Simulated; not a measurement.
## From a trial cell to the properties of EuZnGe

**What was measured.** “Anisotropic magnetotransport properties coupled with spiral spin modulation in a triangular-lattice magnet EuZnGe”, 2022, arxiv:2208.02385 reports, for a bulk crystal of EuZnGe at 300 K: lattice constant a 4.37 ± 0.0005 Å; lattice constant c 8.5994 ± 0.0005 Å.

The results are compared with them further down.

Method: PBE+U (U_eff = 6 eV on Eu 4f), scalar-relativistic; collinear spin; PAW, 420 eV, 6×6×4 k-mesh, Gaussian smearing of 0.05 eV. The datasets are the program's generated set soft_2.

The chain of runs began from a structure of the Materials Project database, expanded in volume; all values here are this work's own. Such entries can be computed or ordered models and not known phases.

The start:

```
Eu Ge Zn
1.0
     4.28011    0.00000    0.00000
    -2.14005    3.70668    0.00000
     0.00000    0.00000    8.66232
Eu Ge Zn
2 2 2
Direct
  0.00000 0.00000 0.50000
  0.00000 0.00000 0.00000
  0.66667 0.33333 0.25000
  0.33333 0.66667 0.75000
  0.66667 0.33333 0.75000
  0.33333 0.66667 0.25000
```

Moments typed, the run going on from the state of an earlier one (μB, in the order of the atoms): 7.0, 7.0, 0.0, 0.0, 0.0, 0.0.

The first steps of the search for zero pressure:

```csv
run,level,k-mesh,kind,V (Å³/atom),P (GPa),gap on the mesh (eV),largest moment (μB)
1,PBE+U,6×6×2,fixed cell,22.90,2.9,metal,6.92
2,PBE+U,6×6×2,"shape and atoms relaxed, volume fixed",22.90,2.1,metal,6.91
```

(1) At which volume does PBE+U reach zero pressure?

Answer:

(1) 24.05 Å³/atom, about 5.0 % over the start.

The steps that followed:

```csv
run,level,k-mesh,kind,V (Å³/atom),P (GPa),E − E(final) (meV/atom),gap on the mesh (eV),largest moment (μB)
3,PBE+U,6×6×2,"shape and atoms relaxed, volume fixed",23.23,1.5,–,metal,6.92
4,PBE+U,6×6×2,"shape and atoms relaxed, volume fixed",24.07,-0.2,–,metal,6.93
5,PBE+U,6×6×4,"shape and atoms relaxed, volume fixed",24.07,0.0,0.0,metal,6.93
6,PBE+U,6×6×4,"shape and atoms relaxed, volume fixed",23.98,0.2,0.0,metal,6.93
7,PBE+U,6×6×4,"shape and atoms relaxed, volume fixed",24.05,0.0,0.0,metal,6.93
```

The final structure (symmetry read at 0.01 Å). It takes space group P6_3/mmc (No. 194, hexagonal). Conventional cell: a = 4.359 Å, b = 4.359 Å, c = 8.769 Å, α = 90.00°, β = 90.00°, γ = 120.00°. Eu (site symmetry -3m) is surrounded by 6 Ge at 3.34 Å and 6 Zn at 3.34 Å. Around Ge (site symmetry -6m2) lie 3 Zn at 2.52 Å. Zn (site symmetry -6m2) has 3 Ge at 2.52 Å as nearest neighbours. (Shells end 15 % past the nearest neighbour.)

Of 4 converged starts of the open shells, 4 reached the lowest state found. Among 4 magnetic starts the lowest energy, to 0.5 meV/atom, came from: ferromagnetic; antiferromagnetic in the cell, signs +-; small parallel starting moments. The next state (no spin polarisation) lies 2721.0 meV/atom higher. At the final geometry the gap, band path included, is zero (metallic) and the site spin moments are Eu 6.93 μB. The equation of state gives B0 = 44 GPa. The runs in the table took roughly 9 core-minutes.

**Against experiment.** Against the measured lattice constant a of EuZnGe, 4.37 Å (300 K; “Anisotropic magnetotransport properties coupled with spiral spin modulation in a triangular-lattice magnet EuZnGe”, 2022, arxiv:2208.02385), the calculated 4.359 Å is off by -0.3 %. Against the measured lattice constant c of EuZnGe, 8.5994 Å (300 K; “Anisotropic magnetotransport properties coupled with spiral spin modulation in a triangular-lattice magnet EuZnGe”, 2022, arxiv:2208.02385), the calculated 8.769 Å is off by +2.0 %. The calculation is for a static lattice, without zero-point motion or thermal expansion.

For elements this heavy, spin–orbit coupling would shift levels and gaps; it isn't included here. The run wasn't fully tested for a lower electronic state. Site moments are of spin, integrated over atomic spheres.
